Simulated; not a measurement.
Crystal: MnNi3.

```
Ni Mn
1.0
     3.59300    0.00000    0.00000
     0.00000    3.59300    0.00000
     0.00000    0.00000    3.59300
Ni Mn
3 1
Direct
  0.50000 0.50000 0.00000
  0.50000 0.00000 0.50000
  0.00000 0.50000 0.50000
  0.00000 0.00000 0.00000
```

Alike in all runs: program unnamed; functional PBE; potentials or basis built-in PAW; cutoff 420 eV (not typed: the program's choice for these potentials); k mesh 6 × 6 × 6; occupations fermi-dirac, width 0.05 eV.

The same cell was started in several ways:

| start | free energy over the lowest (meV/atom) | net moment (μB) | site or absolute moments (μB) | gap |
| --- | --- | --- | --- | --- |
| collinear spin, ferromagnetic start of up to 2.97 μB; fixed moment 5.2 | 0.0 | 5.20 | Ni +0.65; Mn +3.29 | - |
| collinear spin, ferromagnetic start of up to 1.03 μB; fixed moment 1.8 | 149.4 | 1.80 | Ni -0.17; Mn +2.26 | - |
| collinear spin, ferromagnetic start of up to 4 μB; fixed moment 7 | 166.7 | 7.00 | Ni +1.07; Mn +3.59 | - |
| collinear spin, ferromagnetic start of up to 6 μB; fixed moment 10.5 | 1608.0 | 10.50 | Ni +1.72; Mn +4.23 | - |
| collinear spin, ferromagnetic start of up to 5.03 μB; fixed moment 8.8 | 701.1 | 8.80 | Ni +1.41; Mn +3.96 | - |
| collinear spin, ferromagnetic start of up to 2 μB; fixed moment 3.5 | 23.3 | 3.50 | Ni +0.14; Mn +3.07 | - |
| collinear spin, program default start; fixed moment 0 | 278.7 | 0.00 | - | - |
| collinear spin, ferromagnetic start of up to 8 μB; fixed moment 14 | 4844.7 | 14.00 | Ni +2.42; Mn +4.71 | - |

All polarised runs hold their moment fixed, so the table maps the energy against it. A still lower state may exist.

Caveats: the total moment is fixed, so each spin has its own Fermi level.

Cost: 8 timed runs behind this (PBE single point; inputs of 4 atoms) took 3.1 to 5.7 s of wall time each (median 3.9 s), on 2 threads of Arm Neoverse V1. Launch command: `dft run input.yaml --threads 2 --pin off --max-ram 5632MiB --backend cpu --events-out ev --progress --plain --runs-dir out`. The hosts were shared with other jobs. The program was a development build.
